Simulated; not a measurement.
The system is CaSe.

```
CELL_PARAMETERS angstrom
0.00000 3.30000 3.30000
3.30000 0.00000 3.30000
3.30000 3.30000 0.00000
ATOMIC_POSITIONS crystal
Se 0.25053 0.24686 0.25022
Ca 0.00790 0.00071 0.99634
```

The cell comes from a database or a generator and needn't be the stable form of this composition.

The cell isn't the ideal one: atoms moved at random, drawn with an rms of 0.02 Å.

Base run:

- Program: an electronic-structure code
- Functional: PBE
- Potentials or basis: all-electron LAPW, scalar-relativistic
- Cutoff: 192 eV (chosen from the basis error)
- Basis error allowed: 0.001 eV/atom
- k mesh: 7 × 7 × 7
- Occupations: gaussian, width 0.02 eV
- Spin: no spin polarisation

Its results: band gap on the k mesh 3.13 eV, indirect (least direct gap 3.21 eV); pressure -0.2 GPa; largest force 0.144 eV/Å.

**Question.** After a change of settings the same cell gave: band gap on the k mesh 3.38 eV, indirect (least direct gap 3.46 eV); pressure 1.1 GPa; largest force 0.147 eV/Å. Which change was it?
A. functional from PBE to LDA; occupations from gaussian, width 0.02 eV to fermi-dirac, width 0.02 eV
B. occupations from gaussian, width 0.02 eV to gaussian, width 0.05 eV
C. functional from PBE to RPBE; occupations from gaussian, width 0.02 eV to gaussian, width 0.05 eV

**Answer.** C.

Caveats: an odd mesh through Γ misses points on the zone boundary, where band edges often lie.

Run times: 5 timed runs behind this (inputs of 2 atoms) took 77 to 88 s of wall time each (median 87 s), on one thread of Intel Xeon at 2.7 GHz. Of these: RPBE single point, 84 s; PBE band structure, 87 s; PBE single point (2 runs), 88 s each. Each time covers all that its run computed. The hosts were shared, so the times are rough. The program was a development build.
